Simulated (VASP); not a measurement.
# HgI (I4/mmm) in VASP: single point with PBE+D3(BJ)

Aim: the single point of HgI with PBE+D3(BJ).

Everything below comes from runs of VASP 6.6.1. Logs are shortened: lines on timing, memory, paths and dates and some standing lists are left out, and cuts for length are marked.

## Step 1: The crystal as given

It takes space group I4/mmm (No. 139, tetragonal). Conventional cell: a = 4.920 Å, b = 4.920 Å, c = 11.610 Å, α = 90.00°, β = 90.00°, γ = 90.00°. Hg (site symmetry 4mm) has 1 I at 2.68 Å and 1 Hg at 2.69 Å as nearest neighbours. I (site symmetry 4mm) has 1 Hg at 2.68 Å as nearest neighbours.

## Step 2: Single point, PBE+D3(BJ)

INCAR

```
PREC = Accurate
ENCUT = 520
EDIFF = 1E-7
ISMEAR = 0
SIGMA = 0.1
LREAL = F
LASPH = T
NELM = 100
ALGO = Fast
ISIF = 2
LWAVE = F
LCHARG = F
GGA = PE
IVDW = 12
NBANDS = 27
```

KPOINTS

```
Automatic mesh
0
Gamma
  6 6 6
```

POSCAR

```
HgI
1.0
   -2.4600000000      2.4600000000      5.8050000000
    2.4600000000     -2.4600000000      5.8050000000
    2.4600000000      2.4600000000     -5.8050000000
Hg I
2 2
Direct
    0.1160000000      0.1160000000      0.0000000000
    0.8840000000      0.8840000000      0.0000000000
    0.3470000000      0.3470000000      0.0000000000
    0.6530000000      0.6530000000      0.0000000000
```

Potentials or basis: VASP PAW PBE potentials, release 64 (Hg, I).

The run is started by

```bash
> cat potpaw_PBE.64/Hg/POTCAR potpaw_PBE.64/I/POTCAR > POTCAR
> mpirun -np 1 vasp_std > vasp.out
```

OUTCAR:

```text
PREC = Accurate
   ENCUT = 520
   EDIFF = 1E-7
   ISMEAR = 0
   LREAL = F
   LASPH = T
   NELM = 100
   ISIF = 2
   GGA = PE
   IVDW = 12
 IVDW          = 12

 ion  position               nearest neighbor table
   1  0.116  0.116  0.000-   3 2.68   2 2.69   4 3.51   4 3.51   4 3.51   4 3.51
   2  0.884  0.884  0.000-   4 2.68   1 2.69   3 3.51   3 3.51   3 3.51   3 3.51
   3  0.347  0.347  0.000-   1 2.68   2 3.51   2 3.51   2 3.51   2 3.51   4 3.55
   4  0.653  0.653  0.000-   2 2.68   1 3.51   1 3.51   1 3.51   1 3.51   3 3.55

  LATTYP: Found a body centered tetragonal cell.
 ALAT       =     4.9200000000
 C/A-ratio  =     2.3597560976

  Lattice vectors:

 A1 = (  -2.4600000000,   2.4600000000,   5.8050000000)
 A2 = (   2.4600000000,  -2.4600000000,   5.8050000000)
 A3 = (   2.4600000000,   2.4600000000,  -5.8050000000)

Analysis of symmetry for initial positions (statically):
=====================================================================
 Subroutine PRICEL returns:
 Original cell was already a primitive cell.

 Routine SETGRP: Setting up the symmetry group for a
 body centered tetragonal supercell.

 Subroutine GETGRP returns: Found 16 space group operations
 (whereof 16 operations were pure point group operations)
 out of a pool of 16 trial point group operations.

The static configuration has the point symmetry D_4h.

Analysis of symmetry for dynamics (positions and initial velocities):
=====================================================================
 Subroutine PRICEL returns:
 Original cell was already a primitive cell.

 Routine SETGRP: Setting up the symmetry group for a
 body centered tetragonal supercell.

 Subroutine GETGRP returns: Found 16 space group operations
 (whereof 16 operations were pure point group operations)
 out of a pool of 16 trial point group operations.

The dynamic configuration has the point symmetry D_4h.

 Subroutine INISYM returns: Found 16 space group operations
 (whereof 16 operations are pure point group operations),
 and found     1 'primitive' translations

----------------------------------------------------------------------------------------

                                     Primitive cell

  volume of cell :     140.5182
[... 90 lines left out ...]
   LASPH  =      T    aspherical Exc in radial PAW
   ENCUT  =  520.0 eV  38.22 Ry    6.18 a.u.  12.58 12.58 12.58*2*pi/ulx,y,z
   NELM   =    100;   NELMIN=  2; NELMDL= -5     # of ELM steps
   EDIFF  = 0.1E-06   stopping-criterion for ELM
   LREAL  =      F    real-space projection
   EDIFFG = 0.1E-05   stopping-criterion for IOM
   NSW    =      0    number of steps for IOM
   IBRION =     -1    ionic relax: 0-MD 1-quasi-New 2-CG
   NFREE  =      0    steps in history (QN), initial steepest desc. (CG)
   ISIF   =      2    stress and relaxation
   ISYM   =      2    0-nonsym 1-usesym 2-fastsym
   POTIM  = 0.5000    time-step for ionic-motion
   TEBEG  =    0.0;   TEEND  =   0.0 temperature during run
   PSTRESS=    0.0 pullay stress
   NELECT =      38.0000    total number of electrons
   NUPDOWN=      -1.0000    fix difference up-down
   EMIN   =  10.00;   EMAX   =-10.00  energy-range for DOS
   EFERMI =   0.00;   METHOD = LEGACY
   ISMEAR =     0;   SIGMA  =   0.10  broadening in eV -4-tet -1-fermi 0-gaus
   EFERMI_NEDOS =   21; number of points for ismear=-14 and -15
   IALGO  =     68    algorithm
   IMIX   =      4    mixing-type and parameters
     AMIX     =   0.40;   BMIX     =  1.00
     AMIX_MAG =   1.60;   BMIX_MAG =  1.00
  volume/ion in A,a.u.               =      35.13       237.07
  Fermi-wavevector in a.u.,A,eV,Ry     =   1.058665  2.000587 15.249023  1.120772
  Thomas-Fermi vector in A             =   2.193983
   LORBIT       =      0    0 simple, 1 ext, 2 COOP (PROOUT), +10 PAW based schemes
   GGA     = PE    functional components
   LHFCALC =     F    Hartree Fock is set to
   AEXX    =    0.0000 exact exchange contribution
   IVDW    =    12    specifies the selected vdW correction
   LEPSILON=     F    determine dielectric tensor
   LRPA    =     F    only Hartree local field effects (RPA)
 non-spin polarized calculation
 RMM-DIIS sequential band-by-band and
 Gauss-broadening in eV      SIGMA  =   0.10
  energy-cutoff  :      520.00
  volume of cell :      140.52
 maximum number of plane-waves:      3806
   NGX = 25   NGY = 25   NGZ = 25

 number of electron      38.0000002 magnetization

 Free energy of the ion-electron system (eV)
  ---------------------------------------------------
  ext. energy  EPLUGINS =         0.00000000
  ---------------------------------------------------
  free energy    TOTEN  =        -4.27022798 eV

  energy without entropy =       -4.27022798  energy(sigma->0) =       -4.27022798

 E-fermi :   2.1043     XC(G=0):  -8.7118

 val. band max:        1.6797257204   @ k =   0.3333   0.0000   0.0000
 cond. band min:       3.2705469443   @ k =  -0.3333  -0.3333   0.3333
 fundamental gap:      1.5908212239
 Fermi energy:         2.1043154670

 k-point     1 :       0.0000    0.0000    0.0000
  band No.  band energies     occupation
      1     -10.6245      2.00000
      2      -9.7642      2.00000
      3      -5.2762      2.00000
      4      -4.3233      2.00000
      5      -4.3233      2.00000
      6      -3.8219      2.00000
[... 709 lines left out ...]
     26       9.0331      0.00000
     27       9.8610      0.00000

 [... further k-points ...]

------------------------ aborting loop because EDIFF is reached ----------------------------------------

 Edisp (eV)   -1.32708

 E8    (eV) :    -0.5980

  FORCE on cell =-STRESS in cart. coord.  units (eV):
  Direction    XX          YY          ZZ          XY          YZ          ZX
  --------------------------------------------------------------------------------------
  -------------------------------------------------------------------------------------
  Total       0.15757     0.15757     2.47628     0.00000    -0.00000     0.00000
  in kB       1.79662     1.79662    28.23441     0.00000    -0.00000     0.00000
  external pressure =       10.61 kB  Pullay stress =        0.00 kB

 VOLUME and BASIS-vectors are now :
 -----------------------------------------------------------------------------
  energy-cutoff  :      520.00
  volume of cell :      140.52
      direct lattice vectors                 reciprocal lattice vectors
    -2.460000000  2.460000000  5.805000000     0.000000000  0.203252033  0.086132644
     2.460000000 -2.460000000  5.805000000     0.203252033  0.000000000  0.086132644
     2.460000000  2.460000000 -5.805000000     0.203252033  0.203252033  0.000000000

 POSITION                                       TOTAL-FORCE (eV/Angst)
 -----------------------------------------------------------------------------------
      0.00000      0.00000      1.34676        -0.000000     -0.000000     -0.931762
      0.00000      0.00000     10.26324         0.000000      0.000000      0.931762
      0.00000      0.00000      4.02867         0.000000      0.000000      0.619825
      0.00000      0.00000      7.58133        -0.000000     -0.000000     -0.619825
 -----------------------------------------------------------------------------------
    total drift:                                0.000000     -0.000000     -0.000000

  FREE ENERGIE OF THE ION-ELECTRON SYSTEM (eV)
  ---------------------------------------------------
  free  energy   TOTEN  =        -5.5973049264 eV

  energy  without entropy=       -5.5973049264  energy(sigma->0) =       -5.59730493
```

Wall time 5 min (1 thread of AMD EPYC 7R13 (Zen 3), shared host); peak memory 0.37 GiB.

Results:

```yaml
Free_energy: -5.5973 eV
Pressure: 1.1 GPa
Largest_force: 0.932 eV/Å
Band_gap_on_the_k_mesh: 1.59 eV, indirect (least direct gap 1.94 eV)
Dispersion_energy_per_atom: -0.332 eV
```

Forces in eV/Å, atoms in the order of the input:
```
Hg   0.000  0.000 -0.932
Hg   0.000  0.000  0.932
I    0.000  0.000  0.620
I    0.000  0.000 -0.620
```

Levels at points of the mesh, in eV from the valence-band top:
```
           k point  band 16  band 17  band 18  band 19  band 20  band 21  band 22  band 23
(0.00, 0.00, 0.00)    -1.52    -1.52    -0.94    -0.94     3.22     5.02     5.02     5.87
(0.50, 0.00, 0.00)    -0.90    -0.74    -0.69    -0.03     2.33     3.30     4.26     4.71
(0.50, 0.50, 0.00)    -2.27    -1.64    -1.51    -0.88     2.96     4.54     5.70     5.97
(0.50, 0.50, 0.50)    -2.06    -0.74    -0.50    -0.50     2.52     4.61     5.36     6.65
```

Caveat: spin-orbit coupling is left out, which moves the levels of the heavy elements. As with any semilocal functional, this PBE gap is likely too small.
